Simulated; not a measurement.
The system is CuO (Tenorite).

```
Cu O
1.0
     2.34185   -1.71130    0.00000
     2.34185    1.71130    0.00000
    -0.85003    0.00000    5.05787
Cu O
2 2
Cartesian
  0.7459 -0.8557 2.5289
  1.1709 0.8557 0.0000
  1.7043 0.2793 3.7934
  2.1293 -0.2793 1.2645
```

Program: an electronic-structure code. Alike in all runs: potentials or basis built-in PAW; no spin polarisation; cell as given; k mesh 10 × 10 × 5.

Question: Order these runs on this cell by their pressure, lowest first.
A. level RPBE; cutoff (eV) 420; smearing fermi-dirac 0.05 eV; points for each segment of the path 14
B. level revPBE; cutoff (eV) 420; smearing fermi-dirac 0.05 eV; points for each segment of the path 14
C. level PBE; cutoff (eV) 420; smearing gaussian 0.026 eV
D. level r2SCAN; cutoff (eV) 500; smearing fermi-dirac 0.05 eV; points for each segment of the path 14

Answer: D (-1.3 GPa), C (5.7 GPa), B (9.8 GPa), A (11.3 GPa).

Caveats: the run has no spin polarisation; the PAW data sets come from PBE, with cores solved anew for the run's functional, which leaves a small shift of forces and pressure (some runs).

Wall times with 4 atoms in the input: PBE single point, 8.6 s; revPBE band structure, 18 s; RPBE band structure, 19 s; r2SCAN band structure, 32 s. They ran on 2 threads of Intel Xeon at 2.5 GHz (Skylake/Cascade Lake). Each time covers all that its run computed. The hosts were shared, and the program was a development build.
